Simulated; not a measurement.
# Ti5Se4: one candidate structure, part 2 of 2

Where does Ti5Se4 go from the start given, structure listed in a database for this formula (I4/m, No. 87)?

DFT PBE, scalar-relativistic, plane waves, PAW. Earlier steps stand in the parts before.

## Step 3: Relaxing cell and atoms

Input file input.yaml:

```yaml
crystal:
  lattice:
    - [-4.845003261, 4.845003261, 1.7506044158]
    - [4.845003261, -4.845003261, 1.7506044158]
    - [4.845003261, 4.845003261, -1.7506044158]
  atoms:
    - { symbol: Ti, position: [0.0, 0.0, 0.0] }
    - { symbol: Ti, position: [0.30638203, 0.37215135, 0.67853339] }
    - { symbol: Ti, position: [0.62784865, 0.30638203, 0.93423068] }
    - { symbol: Ti, position: [0.37215135, 0.69361796, 0.06576932] }
    - { symbol: Ti, position: [0.69361796, 0.62784865, 0.32146661] }
    - { symbol: Se, position: [0.05821282, 0.2714858, 0.32969862] }
    - { symbol: Se, position: [0.7285142, 0.05821282, 0.78672702] }
    - { symbol: Se, position: [0.2714858, 0.94178718, 0.21327298] }
    - { symbol: Se, position: [0.94178718, 0.7285142, 0.67030138] }
basis:
  ecutwfc: 420
kpoints:
  mp_grid: { grid: [12, 12, 12] }
hamiltonian:
  xc: pbe
scf:
  occupations: { method: gaussian, width: 0.1 }
output:
  forces: true
  stress: true
  eigenvalues: true
relax:
  adjacent_minimum: "off"
  f_tol: 0.01
  max_steps: 80
  cell: { stress_tol: 0.05 }
```

Started as:

```console
$ dft run input.yaml --threads 4 --pin off --max-ram 8192MiB --backend cpu --events-out ev --progress --plain --runs-dir out
```

The program printed:

```text
Warning: RAYON_NUM_THREADS=4 ignored (pool sized by the plan → 4); use --threads N
basis.fft_grid_basis auto: the FFT boxes are laid along the combinations [[1, 1, 0], [0, 1, 0], [0, 0, 1]] of the cell's own vectors, 3.501, 7.072 and 7.072 Å long. The dense box has 24×48×48 points. Along the cell's own vectors, as sized, it would have 48×48×48, 2.00 times as many. Of the 8 symmetry operations that the crystal satisfies within crystal.symmetry.tolerance (time reversal apart; of a slab, those that keep its plane) the dense box along the cell's own vectors carries 8, and the one as laid loses 6 of those. basis.fft_grid_basis: typed keeps the cell's own vectors: state it where this run's energies or levels are differenced outside the engine with another run's, or held beside a run that keeps those vectors.
Engine: dft, x86_64-unknown-linux-gnu
Pseudopotentials: kind: paw
Pseudopotential: Ti, paw, valence charge 12, recommended cutoff 420 eV (normal), Ti.paw
Pseudopotential: Se, paw, valence charge 16, recommended cutoff 420 eV (normal), Se.paw
Functional definition: PBE
  parameter kappa = 0.804
  parameter beta = 0.06672455060314922
  exchange = pbe_x(kappa = kappa, mu = beta*pi^2/3)
  correlation = pbe_c(beta = beta)
Crystal: 9 atoms, lattice volume = 164.375 Å³
Basis set: ecut = 420 eV, 3201 PW (Γ), FFT grids on a1+a2, a2, a3, exchange–correlation on 48×96×96 points (8 copies of the dense FFT grid, shifted against one another)
Bands: 75, of which v1, the nominal top of the filled ones, is band 62 counted from 1 (61 counted from 0)
Symmetry: 8 space group operations
Space group: I4/m (ITA 87), of the structure as read, at distance tolerance 5.5e-5 Å
k-points: 242 of 1728
Non-local potential: Ti, projectors of the file, l = 0: 3, l = 1: 2, l = 2: 3, l = 3: 1
Non-local potential: Se, projectors of the file, l = 0: 2, l = 1: 2, l = 2: 3, l = 3: 1
PAW form: soft (Blöchl's): semilocal exchange-correlation on the pseudo side does not see the compensation charge
PAW one-centre angular grid: Ti, 590 points (default); XC on 64 Gauss nodes
PAW one-centre angular grid: Se, 590 points (default); XC on 64 Gauss nodes
Initial density: superposition of atomic densities (neutral atoms: chi_scale 0, normalization atom), corrected by the library's trained network
Initial wavefunctions: pseudopotential atomic-orbital guess
Functional: x = pbe(κ = 0.804, μ = 0.2195149727645171), c = pbe(β = 0.06672455060314922)
SCF iter   1: F=—  HF=-34384.255495 eV  |F-HF|=—  |Δ(HF+E_count)|=         —  Δρ=3.80e-3  dr2=2.97e-2  ethr=1.77e-3  ⟨swp⟩=5.0  Hψ=64467  notcnv=0
preconditioner: auto → LDOS  [metal: Δε(μ)=0.002 eV  Ē_g=6.756 eV  σ=0.100 eV  W_gap=0.01  n_scr=48 (ndim 8)  ℏωp=19.2 eV  f_vac=0.048  D(μ)=7.16/eV (n_scr^D=60)  β→1.0]
SCF iter   2: F=—  HF=-34384.254234 eV  |F-HF|=—  |Δ(HF+E_count)|=   1.26e-3  Δρ=1.52e-3  dr2=6.38e-3  ethr=2.40e-5  ⟨swp⟩=2.0  Hψ=26020  notcnv=0  defer=3
SCF iter   3: F=—  HF=-34384.252674 eV  |F-HF|=—  |Δ(HF+E_count)|=   1.56e-3  Δρ=4.46e-4  dr2=8.70e-4  ethr=5.14e-6  ⟨swp⟩=2.4  Hψ=28575  notcnv=0  defer=3
SCF iter   4: F=—  HF=-34384.252546 eV  |F-HF|=—  |Δ(HF+E_count)|=   1.27e-4  Δρ=1.41e-4  dr2=5.06e-5  ethr=7.02e-7  ⟨swp⟩=2.0  Hψ=21080  notcnv=0  defer=3
SCF iter   5: F=—  HF=-34384.252473 eV  |F-HF|=—  |Δ(HF+E_count)|=   7.38e-5  Δρ=2.74e-5  dr2=1.43e-6  ethr=4.08e-8  ⟨swp⟩=2.0  Hψ=21016  notcnv=0  defer=3
SCF iter   6: F=—  HF=-34384.252473 eV  |F-HF|=—  |Δ(HF+E_count)|=   3.03e-7  Δρ=8.37e-6  dr2=1.16e-7  ethr=1.16e-9  ⟨swp⟩=2.0  Hψ=25642  notcnv=0  defer=3
SCF iter   7: F=-34384.252473 eV  HF=-34384.252473 eV  |F-HF|=8.73e-10  |Δ(HF+E_count)|=   3.45e-8  Δρ=1.75e-6  dr2=4.31e-9  ethr=8.06e-11  ⟨swp⟩=8.9  Hψ=73447  notcnv=0
SCF 1 converged in 7 iterations: F = -34384.252473 eV  dr2 = 4.31e-9
relax step   1: F+E_penalty+E_count = -34384.25247285 eV  Δ(F+E_penalty+E_count) = +0.000e0 eV  max|allowed force component| = 8.737e-2 eV/Å  Δτ_max = 0.0000 Å  P = +0.712 GPa  Ω = 164.375 Å³  (7 SCF iters, dr2 threshold 1.00e-7 eV, accepted)
Crystal: 9 atoms, lattice volume = 165.134 Å³
Basis set: ecut = 420 eV, 3233 PW (Γ), FFT grids on a1+a2, a2, a3, exchange–correlation on 48×96×96 points (8 copies of the dense FFT grid, shifted against one another)
Initial density: handed on by an earlier stage of this run
Initial wavefunctions: those handed on with the density
iter 1 solved again at ethr=3.85e-5 eV; its pass at ethr=3.10e-3 eV (dr2=4.78e-2 eV) is discarded
SCF iter   1: F=—  HF=-34384.262365 eV  |F-HF|=—  |Δ(HF+E_count)|=         —  Δρ=3.15e-3  dr2=4.76e-2  ethr=3.85e-5  ⟨swp⟩=2.0  Hψ=79187  notcnv=0
preconditioner: auto → LDOS  [metal: Δε(μ)=0.002 eV  Ē_g=6.728 eV  σ=0.100 eV  W_gap=0.01  n_scr=48 (ndim 8)  ℏωp=19.2 eV  f_vac=0.047  D(μ)=7.42/eV (n_scr^D=60)  β→1.0]
SCF iter   2: F=—  HF=-34384.258631 eV  |F-HF|=—  |Δ(HF+E_count)|=   3.73e-3  Δρ=1.42e-3  dr2=5.49e-3  ethr=3.84e-5  ⟨swp⟩=2.0  Hψ=22573  notcnv=0
SCF iter   3: F=—  HF=-34384.257725 eV  |F-HF|=—  |Δ(HF+E_count)|=   9.07e-4  Δρ=4.23e-4  dr2=5.87e-4  ethr=4.43e-6  ⟨swp⟩=2.0  Hψ=26920  notcnv=0
SCF iter   4: F=—  HF=-34384.257563 eV  |F-HF|=—  |Δ(HF+E_count)|=   1.61e-4  Δρ=1.04e-4  dr2=3.42e-5  ethr=4.74e-7  ⟨swp⟩=2.0  Hψ=23784  notcnv=0
SCF iter   5: F=-34384.257563 eV  HF=-34384.257563 eV  |F-HF|=9.54e-8  |Δ(HF+E_count)|=   4.34e-7  Δρ=1.92e-5  dr2=4.95e-7  ethr=7.26e-10  ⟨swp⟩=6.7  Hψ=81419  notcnv=0
SCF 2 converged in 5 iterations: F = -34384.257563 eV  dr2 = 4.95e-7
relax step   2: F+E_penalty+E_count = -34384.25756291 eV  Δ(F+E_penalty+E_count) = -5.090e-3 eV  max|allowed force component| = 4.399e-2 eV/Å  Δτ_max = 0.0139 Å  P = -0.192 GPa  Ω = 165.134 Å³  energy of the carried Pulay correction = -7.863e-5 eV  (5 SCF iters, dr2 threshold 9.00e-7 eV, accepted)
Crystal: 9 atoms, lattice volume = 165.073 Å³
Basis set: ecut = 420 eV, 3217 PW (Γ), FFT grids on a1+a2, a2, a3, exchange–correlation on 48×96×96 points (8 copies of the dense FFT grid, shifted against one another)
iter 1 solved again at ethr=7.70e-6 eV; its pass at ethr=3.10e-3 eV (dr2=9.54e-3 eV) is discarded
SCF iter   1: F=—  HF=-34384.259743 eV  |F-HF|=—  |Δ(HF+E_count)|=         —  Δρ=1.37e-3  dr2=9.55e-3  ethr=7.70e-6  ⟨swp⟩=1.8  Hψ=67436  notcnv=0
preconditioner: auto → LDOS  [metal: Δε(μ)=0.000 eV  Ē_g=6.723 eV  σ=0.100 eV  W_gap=0.00  n_scr=48 (ndim 8)  ℏωp=19.2 eV  f_vac=0.048  D(μ)=7.28/eV (n_scr^D=60)  β→1.0]
SCF iter   2: F=—  HF=-34384.259054 eV  |F-HF|=—  |Δ(HF+E_count)|=   6.89e-4  Δρ=6.07e-4  dr2=1.18e-3  ethr=7.70e-6  ⟨swp⟩=2.0  Hψ=22457  notcnv=0
SCF iter   3: F=—  HF=-34384.258909 eV  |F-HF|=—  |Δ(HF+E_count)|=   1.45e-4  Δρ=1.73e-4  dr2=1.06e-4  ethr=9.53e-7  ⟨swp⟩=2.0  Hψ=26320  notcnv=0
SCF iter   4: F=—  HF=-34384.258826 eV  |F-HF|=—  |Δ(HF+E_count)|=   8.30e-5  Δρ=4.40e-5  dr2=5.91e-6  ethr=8.55e-8  ⟨swp⟩=2.0  Hψ=25048  notcnv=0
SCF iter   5: F=-34384.258826 eV  HF=-34384.258826 eV  |F-HF|=4.30e-8  |Δ(HF+E_count)|=   1.08e-7  Δρ=8.21e-6  dr2=8.99e-8  ethr=2.25e-10  ⟨swp⟩=5.0  Hψ=73755  notcnv=0
SCF 3 converged in 5 iterations: F = -34384.258826 eV  dr2 = 8.99e-8
relax step   3: F+E_penalty+E_count = -34384.25882617 eV  Δ(F+E_penalty+E_count) = -1.263e-3 eV  max|allowed force component| = 1.037e-2 eV/Å  Δτ_max = 0.0040 Å  P = -0.022 GPa  Ω = 165.073 Å³  energy of the carried Pulay correction = -7.238e-5 eV  (5 SCF iters, dr2 threshold 2.78e-7 eV, accepted)
Crystal: 9 atoms, lattice volume = 165.000 Å³
iter 1 solved again at ethr=1.28e-7 eV; its pass at ethr=3.10e-3 eV (dr2=1.58e-4 eV) is discarded
SCF iter   1: F=—  HF=-34384.258939 eV  |F-HF|=—  |Δ(HF+E_count)|=         —  Δρ=2.16e-4  dr2=1.54e-4  ethr=1.28e-7  ⟨swp⟩=2.1  Hψ=65677  notcnv=0
preconditioner: auto → LDOS  [metal: Δε(μ)=0.002 eV  Ē_g=6.724 eV  σ=0.100 eV  W_gap=0.01  n_scr=48 (ndim 8)  ℏωp=19.2 eV  f_vac=0.047  D(μ)=7.28/eV (n_scr^D=60)  β→1.0]
SCF iter   2: F=—  HF=-34384.258936 eV  |F-HF|=—  |Δ(HF+E_count)|=   3.15e-6  Δρ=1.37e-4  dr2=6.36e-5  ethr=1.24e-7  ⟨swp⟩=2.0  Hψ=31052  notcnv=0
SCF iter   3: F=—  HF=-34384.258862 eV  |F-HF|=—  |Δ(HF+E_count)|=   7.34e-5  Δρ=1.98e-5  dr2=9.84e-7  ethr=5.13e-8  ⟨swp⟩=2.0  Hψ=23520  notcnv=0
SCF iter   4: F=—  HF=-34384.258853 eV  |F-HF|=—  |Δ(HF+E_count)|=   9.23e-6  Δρ=5.42e-6  dr2=4.34e-8  ethr=7.93e-10  ⟨swp⟩=2.0  Hψ=27172  notcnv=0
SCF iter   5: F=-34384.258853 eV  HF=-34384.258853 eV  |F-HF|=2.55e-10  |Δ(HF+E_count)|=   2.34e-9  Δρ=1.21e-6  dr2=1.56e-9  ethr=5.42e-12  ⟨swp⟩=5.3  Hψ=62526  notcnv=0
SCF 4 converged in 5 iterations: F = -34384.258853 eV  dr2 = 1.56e-9
relax step   4: F+E_penalty+E_count = -34384.25885298 eV  Δ(F+E_penalty+E_count) = -2.681e-5 eV  max|allowed force component| = 3.438e-3 eV/Å  Δτ_max = 0.0019 Å  P = +0.006 GPa  Ω = 165.000 Å³  energy of the carried Pulay correction = -6.479e-5 eV  (5 SCF iters, dr2 threshold 6.73e-9 eV, accepted)
Initial wavefunctions: pseudopotential atomic-orbital guess (no wavefunctions were taken with the density)
iter 1 solved again at ethr=2.42e-8 eV; its pass at ethr=3.10e-3 eV (dr2=3.01e-5 eV) is discarded
SCF iter   1: F=—  HF=-34384.257954 eV  |F-HF|=—  |Δ(HF+E_count)|=         —  Δρ=2.26e-4  dr2=1.85e-6  ethr=2.42e-8  ⟨swp⟩=4.0  Hψ=107674  notcnv=0
preconditioner: auto → LDOS  [metal: Δε(μ)=0.002 eV  Ē_g=6.725 eV  σ=0.100 eV  W_gap=0.01  n_scr=48 (ndim 8)  ℏωp=19.2 eV  f_vac=0.047  D(μ)=7.28/eV (n_scr^D=60)  β→1.0]
SCF iter   2: F=—  HF=-34384.258914 eV  |F-HF|=—  |Δ(HF+E_count)|=   9.59e-4  Δρ=3.99e-6  dr2=1.46e-7  ethr=1.49e-9  ⟨swp⟩=2.9  Hψ=24562  notcnv=0
SCF iter   3: F=—  HF=-34384.258914 eV  |F-HF|=—  |Δ(HF+E_count)|=   1.38e-8  Δρ=3.20e-6  dr2=3.71e-8  ethr=1.18e-10  ⟨swp⟩=2.0  Hψ=23565  notcnv=0
SCF iter   4: F=—  HF=-34384.258914 eV  |F-HF|=—  |Δ(HF+E_count)|=   5.14e-9  Δρ=6.14e-7  dr2=5.23e-10  ethr=2.99e-11  ⟨swp⟩=2.0  Hψ=23537  notcnv=0
SCF iter   5: F=-34384.258914 eV  HF=-34384.258914 eV  |F-HF|=2.91e-11  |Δ(HF+E_count)|=  5.97e-10  Δρ=1.78e-7  dr2=7.84e-11  ethr=1.00e-12  ⟨swp⟩=6.4  Hψ=72825  notcnv=0
SCF 5 converged in 5 iterations: F = -34384.258914 eV  dr2 = 7.84e-11
relax step   5: F+E_penalty+E_count = -34384.25891382 eV  Δ(F+E_penalty+E_count) = -6.084e-5 eV  max|allowed force component| = 3.438e-3 eV/Å  Δτ_max = 0.0000 Å  P = +0.005 GPa  Ω = 165.000 Å³  stress off target by 1.24e-2 GPa  SCF on the basis re-selected at this cell (its energy is not comparable with the rows above)  (5 SCF iters)
basis re-selected at this cell: Δ(F+E_penalty+E_count) = -6.084e-5 eV, ΔP = -0.001 GPa vs the last step (what re-selecting the basis moved, of the pressure what is left beyond the Pulay correction that the steps carried, after the strain that the cell walked since its last selection, with what the two solves' SCF thresholds leave and, on support functions, any second-order correction that the steps lacked; it is no measure of the basis error at this ecutwfc). This SCF's stress stands 1.24e-2 GPa from its target on what of the cell is left free (relax.cell.stress_tol is 5.00e-2 GPa) and its largest allowed force component is 3.44e-3 eV/Å (relax.f_tol is 1.00e-2 eV/Å): within both
SCF converged after 5 iterations
Free energy (F): -34384.258914 eV
Harris-Foulkes:  -34384.258914 eV  (|F-HF|=2.91e-11)
Internal energy: -34384.222515 eV  (E = F + TS)
E sigma→0 (E₀):  -34384.240714 eV
Entropy (-TS):   -0.036399 eV (-4.044 meV/atom)
Fermi energy:    12.879431 eV
--- Per-component energies (eV) ---
  E_band       = -2128.045847
  E_kinetic    = 1850.092086
  E_local      = -13735.548769  (includes V_loc(G=0)·N_el)
  E_nonlocal   = -2337.215791
  E_hartree    = 6545.578381
  E_xc         = -910.988405
  E_vxc        = -1012.104263  (∫ρ·V_xc dr)
  E_paw        = -12887.309896  (= ΣΔE_a)
  E_vpaw       = 15.575659  (= ΣTr[D̂ρ^β])
  E_aug_tail   = -0.001888  (compensation charges beyond the density's cutoff)
  E_ewald      = -12908.828233
  E_smearing   = -0.036399  (= −TS)
  E_closure    = 0.000000  (closes the sum)
  Σ components = -34384.258914   (vs F -34384.258914, Δ=0.00e0)
--- Forces (eV/Å), atoms counted from 1 ---
  atom   1  Ti    -0.00000000    -0.00000000     0.00000000
  atom   2  Ti     0.00343819    -0.00129806     0.00000000
  atom   3  Ti    -0.00129806    -0.00343819     0.00000000
  atom   4  Ti     0.00129806     0.00343819     0.00000000
  atom   5  Ti    -0.00343819     0.00129806     0.00000000
  atom   6  Se    -0.00127597     0.00109283    -0.00000000
  atom   7  Se     0.00109283     0.00127597     0.00000000
  atom   8  Se    -0.00109283    -0.00127597     0.00000000
  atom   9  Se     0.00127597    -0.00109283    -0.00000000
  max |Σ_I F_I| component: 5.56e-18 eV/Å
--- Stress (GPa, compression-positive) ---
        0.012449       0.000000       0.000000
       -0.000000       0.012449      -0.000000
        0.000000       0.000000      -0.008425
  P = ⅓ Tr σ = 0.0055 GPa (0.055 kbar)
--- Band table (eV; the first three rows and the last of 242) ---
  k-point 0: bands = ["-44.0694", "-44.0505", "-44.0405", "-44.0405", "-43.5205", "-35.5516", "-35.5510", "-35.5510", "-35.5509", "-35.5472", "-35.5471", "-35.5470", "-35.5470", "-35.5461", "-35.5460", "-35.5460", "-35.5458", "-35.5423", "-35.5422", "-35.5422", "-35.5420", "-35.5344", "-35.5342", "-35.5342", "-35.5342", "-20.5240", "-20.4719", "-20.4719", "-20.4299", "-20.3837", "-20.3837", "-20.3740", "-20.3309", "-20.2903", "-20.2485", "-20.2485", "-20.2126", "-19.8114", "-19.8114", "-19.6771", "-2.0480", "-1.1838", "-1.1838", "-0.8161", "6.1753", "6.8967", "7.2608", "7.2608", "9.2796", "9.3931", "9.6085", "9.8314", "9.8314", "10.0098", "10.0098", "10.6681", "10.9724", "12.1714", "12.1714", "12.4235", "12.5414", "12.7137", "12.7137", "13.2577", "13.7358", "14.0532", "14.4654", "14.6856", "14.6856", "14.7980", "14.7980", "14.8279", "14.8316", "15.1170", "15.2112"]
  k-point 1: bands = ["-44.0692", "-44.0509", "-44.0405", "-44.0404", "-43.5205", "-35.5516", "-35.5511", "-35.5510", "-35.5509", "-35.5472", "-35.5471", "-35.5470", "-35.5470", "-35.5461", "-35.5460", "-35.5460", "-35.5458", "-35.5423", "-35.5422", "-35.5422", "-35.5420", "-35.5344", "-35.5343", "-35.5342", "-35.5342", "-20.5239", "-20.4738", "-20.4714", "-20.4287", "-20.3870", "-20.3837", "-20.3704", "-20.3312", "-20.2914", "-20.2529", "-20.2484", "-20.2064", "-19.8124", "-19.8114", "-19.6771", "-2.0359", "-1.2030", "-1.1773", "-0.8205", "6.1965", "6.8971", "7.2353", "7.3201", "9.2752", "9.4005", "9.5581", "9.7350", "9.8723", "9.9989", "10.0142", "10.7026", "10.9662", "12.1256", "12.1573", "12.4526", "12.5872", "12.7074", "12.7359", "13.2698", "13.7311", "14.0414", "14.3911", "14.5559", "14.6828", "14.7202", "14.7931", "14.8562", "15.0551", "15.1131", "15.1821"]
  k-point 2: bands = ["-44.0685", "-44.0520", "-44.0405", "-44.0400", "-43.5205", "-35.5516", "-35.5511", "-35.5510", "-35.5508", "-35.5472", "-35.5472", "-35.5470", "-35.5470", "-35.5461", "-35.5460", "-35.5460", "-35.5458", "-35.5423", "-35.5422", "-35.5422", "-35.5420", "-35.5344", "-35.5343", "-35.5342", "-35.5342", "-20.5234", "-20.4787", "-20.4698", "-20.4256", "-20.3923", "-20.3837", "-20.3642", "-20.3320", "-20.2947", "-20.2603", "-20.2480", "-20.1935", "-19.8153", "-19.8114", "-19.6773", "-2.0000", "-1.2576", "-1.1585", "-0.8347", "6.2538", "6.9252", "7.1647", "7.4705", "9.2315", "9.4223", "9.4535", "9.5450", "9.9298", "9.9678", "10.0265", "10.7535", "10.9497", "12.0520", "12.1305", "12.4970", "12.6905", "12.6905", "12.7994", "13.3120", "13.7199", "14.0060", "14.2536", "14.3006", "14.6844", "14.7559", "14.7976", "14.9057", "15.0672", "15.1444", "15.2538"]
  k-point 241: bands = ["-44.0576", "-44.0576", "-44.0524", "-44.0336", "-43.5204", "-35.5513", "-35.5513", "-35.5512", "-35.5507", "-35.5472", "-35.5472", "-35.5471", "-35.5469", "-35.5461", "-35.5460", "-35.5460", "-35.5459", "-35.5422", "-35.5422", "-35.5421", "-35.5421", "-35.5345", "-35.5343", "-35.5343", "-35.5340", "-20.5074", "-20.4926", "-20.4926", "-20.4162", "-20.4075", "-20.3732", "-20.3407", "-20.3407", "-20.3076", "-20.3076", "-20.2175", "-20.1333", "-19.8277", "-19.8277", "-19.6787", "-1.4046", "-1.4046", "-1.2947", "-1.2882", "7.1022", "7.3127", "7.6832", "7.6832", "8.1083", "8.8749", "8.8749", "9.6555", "9.7206", "9.8876", "9.8876", "10.6341", "10.7153", "12.2153", "12.4526", "12.4526", "12.5176", "12.8698", "13.3651", "13.3651", "13.7847", "13.7847", "13.8104", "13.8695", "14.2736", "14.3641", "14.7278", "14.8658", "14.8658", "15.1110", "15.4000"]
--- Relaxed structure (4 steps of the walk, 4 accepted, 1 SCFs on fresh bases) ---
  F+E_penalty+E_count = -34384.25891382 eV   max|allowed force component| = 3.438e-3 eV/Å   (the final SCF, on the basis selected at the relaxed cell)
  cell:  # Å, volume = 165.0001 Å³
    - [-4.863658911518637, 4.863658911518637, 1.7438048080582926]
    - [4.863658911518637, -4.863658911518637, 1.7438048080582926]
    - [4.863658911518637, 4.863658911518637, -1.7438048080582926]
  atoms:
    - { symbol: Ti, position: [-2.5489852804991626e-17, -2.5481771954885147e-17, -8.640293575386697e-20] }
    - { symbol: Ti, position: [0.30655602514646607, 0.37157868213523765, 0.6781347072817039] }
    - { symbol: Ti, position: [0.6284213178647625, 0.3065560251464662, 0.9349773430112285] }
    - { symbol: Ti, position: [0.37157868213523765, 0.6934439748535337, 0.06502265698877152] }
    - { symbol: Ti, position: [0.6934439748535339, 0.6284213178647624, 0.3218652927182961] }
    - { symbol: Se, position: [0.05722792411824742, 0.2722639646083723, 0.3294918887266197] }
    - { symbol: Se, position: [0.7277360353916277, 0.05722792411824742, 0.7849639595098751] }
    - { symbol: Se, position: [0.27226396460837227, 0.9427720758817525, 0.21503604049012487] }
    - { symbol: Se, position: [0.9427720758817526, 0.7277360353916278, 0.6705081112733802] }
```

Run time: 2.1 min. Hardware: 4 threads of Intel Xeon Platinum 8488C (Sapphire Rapids), shared host; peak memory 2.2 GiB.

Step by step:

```
step  E - E(step 1) (eV/cell)  largest force component (eV/Å)  pressure (GPa)  volume (Å³)
   1                   0.0000                          0.0874            0.71       164.38
   2                  -0.0051                          0.0440           -0.19       165.13
   3                  -0.0064                          0.0104           -0.02       165.07
   4                  -0.0064                          0.0034            0.01       165.00
   5                  -0.0064                          0.0034            0.01       165.00
```

Step 1 is the start. Step 5 repeats the geometry before it on a plane-wave basis chosen anew for that cell, so its energy need not be comparable with the rows above.

Lengths and angles in the start's conventional setting:

|  | before | after | change |
| --- | --- | --- | --- |
| a (Å) | 9.690 | 9.727 | +0.4 % |
| b (Å) | 9.690 | 9.727 | +0.4 % |
| c (Å) | 3.501 | 3.488 | -0.4 % |
| volume (Å³/atom) | 18.26 | 18.33 | +0.4 % |
| shortest distance (Å) | 2.593 | 2.599 | +0.2 % |
| space group (0.01 Å) | I4/m | I4/m | same |

The run keeps the 8 symmetry operations of the start, so it could not have lowered the symmetry.

## Step 4: A run with other settings

Edit input.yaml of step 3 so:

```diff
@@ -6,3 +6,3 @@
   atoms:
-    - { symbol: Ti, position: [0.0, 0.0, 0.0] }
+    - { symbol: Xx, position: [0.0, 0.0, 0.0] }
     - { symbol: Ti, position: [0.30638203, 0.37215135, 0.67853339] }
@@ -23,6 +23,7 @@
   occupations: { method: gaussian, width: 0.1 }
+  max_iter: 50
 output:
   forces: true
+  eigenvalues: true
   stress: true
-  eigenvalues: true
 relax:
```

Started as:

```console
$ dft run input.yaml --threads 4 --pin off --max-ram 8192MiB --backend cpu --events-out ev --progress --plain --runs-dir out
```

The program printed:

```text
Error: YAML parse error: error: line 7 column 17: `Xx` is not an element symbol (H … Og, case-exact)
 --> <input>:7:17
  |
5 |     - [4.845003261, 4.845003261, -1.7506044158]
6 |   atoms:
7 |     - { symbol: Xx, position: [0.0, 0.0, 0.0] }
  |                 ^ `Xx` is not an element symbol (H … Og, case-exact)
8 |     - { symbol: Ti, position: [0.30638203, 0.37215135, 0.67853339] }
9 |     - { symbol: Ti, position: [0.62784865, 0.30638203, 0.93423068] }
  |
```

Wall time 0.02 s (4 threads of Intel Xeon Platinum 8488C (Sapphire Rapids), shared host); peak memory 0.028 GiB.

## Step 5: Reading the log

The program refused the input before any cycle. It says: «line 7 column 17: `Xx` is not an element symbol (H … Og, case-exact)»

One of the atoms is labelled with something that isn't a chemical symbol in the accepted spelling.

Remedy: write the element's symbol correctly.

## Step 6: Results

What follows sums up all 2 parts. Changes of volume or cell count from the first structure of part 1.

Formation energies count from the elements, computed with the same settings in runs not shown here.

```
                          quantity                                                                      value
               cell (conventional)  a = 9.727 Å, b = 9.727 Å, c = 3.488 Å, α = 90.00°, β = 90.00°, γ = 90.00°
                       space group                                                              I4/m (No. 87)
                            volume                                                              18.33 Å³/atom
                   gap on the mesh                                                               none (metal)
formation energy from the elements                                                             -1.066 eV/atom
```

**Reading.** The space group stayed I4/m, and from the first guess the volume went from 18.26 to 18.33 Å³/atom. With -1.07 eV/atom it lies under the elements, which doesn't yet make it stable against other compounds of them.
